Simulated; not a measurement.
## Magnetic orders of Ba$_{2}$SrIrO$_{6}$

Computed with an electronic-structure code, DFT r2SCAN, scalar-relativistic, plane waves, PAW.

```yaml
crystal:
  lattice:
    - [0.00000, 4.33671, 4.33671]
    - [4.33671, 0.00000, 4.33671]
    - [4.33671, 4.33671, 0.00000]
  atoms:
    - { symbol: Ba, position: [0.75000, 0.75000, 0.75000] }
    - { symbol: Ba, position: [0.25000, 0.25000, 0.25000] }
    - { symbol: Sr, position: [0.00000, 0.00000, 0.00000] }
    - { symbol: Ir, position: [0.50000, 0.50000, 0.50000] }
    - { symbol: O, position: [0.72477, 0.27522, 0.27522] }
    - { symbol: O, position: [0.72477, 0.27522, 0.72477] }
    - { symbol: O, position: [0.27522, 0.27522, 0.72477] }
    - { symbol: O, position: [0.72477, 0.72477, 0.27522] }
    - { symbol: O, position: [0.27522, 0.72477, 0.27522] }
    - { symbol: O, position: [0.27522, 0.72477, 0.72477] }
```

```json
{"plane-wave cutoff": "500 eV", "Γ-centred k-mesh": "8×8×8", "occupation rule": "Gaussian smearing, 0.1 eV", "list of starting moments (μB, in atom order)": "0 0 0 1 0 0 0 0 0 0", "check for lower electronic states after the SCF": "off"}
```

All runs keep this geometry, which isn't relaxed for the lowest state (largest force there 0.513 eV/Å, pressure -4.7 GPa) and needn't be a stable compound; relaxing each order can shift differences of a few meV. Spin–orbit coupling is left out, which for heavy magnetic ions can matter as much as these differences. Site moments are spin moments in atom-centred spheres that scale with the neighbour distance. The states are those that the runs reached from these starts; a lower one can exist. No antiferromagnetic start is among these.

Starts tried: no spin; ferromagnetic. Which state comes out lowest, and what are the moments?

The lowest state is ferromagnetic, reached from the start “ferromagnetic”, with site moments (μB) Ir +1.22, O +0.17 (×6).

| start | ends | energy above lowest (meV/atom) | site moments (μB) | gap on mesh (eV) | P (GPa) |
| --- | --- | --- | --- | --- | --- |
| no spin | non-magnetic | 59.9 | none over 0.05 | metal | -5.1 |
| ferromagnetic | ferromagnetic | 0.00 | Ir +1.22, O +0.17 (×6) | 0.44 | -4.7 |

Cost: 2 runs of about 2.4 core-minutes in all, on Arm Neoverse V2 (shared hosts).